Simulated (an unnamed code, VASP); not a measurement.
# One calculation of BP, two programs

```xyz
4
Lattice="2.2262 2.2262 0.0000 -2.2609 2.2609 0.0000 0.0000 0.0000 4.5351" Properties=species:S:1:pos:R:3 pbc="T T T"
B     0.0000    0.0000    0.0033
B    -0.0174    2.2436    2.2709
P     1.1131    1.1131    3.3981
P    -1.1305    1.1305    1.1305
```

Change from the starting cell: uniaxial strain along a, b, c and atoms relaxed: -1.5 %.

Alike in both runs: functional PBEsol; k mesh 8 × 8 × 6; occupations gaussian, width 0.02 eV; no spin polarisation.

The unnamed code relaxed the structure, and its values are those at the end. VASP's run is a single point on that final structure, the one shown.

|  | VASP | unnamed code |
| --- | --- | --- |
| version | VASP 6.6.1 | unnamed code |
| potentials or method | VASP PAW PBE potentials, release 64 (B, P) | scalar-relativistic, plane waves, PAW |
| plane-wave cutoff (eV) | 520 | 420 |
| valence electrons in the cell | 16 | 16 |

VASP gave:

```
gap on the k mesh at the Fermi level (eV) : 0.98
least direct gap on the mesh (eV)         : 1.07
pressure (GPa)                            : 2.1
```

**Question.** Estimate the unnamed code's values.

**Answer.** gap on the k mesh at the Fermi level (eV): 0.98; least direct gap on the mesh (eV): 1.08; pressure (GPa): 2.0.

Caveats: the PAW data sets were made with another functional, which shifts forces and pressure a little (VASP). A k mesh can miss the band edges.

Run times:

- unnamed code: 26 s of wall time on 1 thread of an Intel Xeon 6975P-C (Granite Rapids), started by `dft run input.yaml --threads 1 --pin off --max-ram 2560MiB --backend cpu --events-out ev --progress --plain --runs-dir out`.

Each time is that of a single run on a shared host, so it is rough. The unnamed code's time covers its whole relaxation, of 6 steps. The unnamed code was a development build.
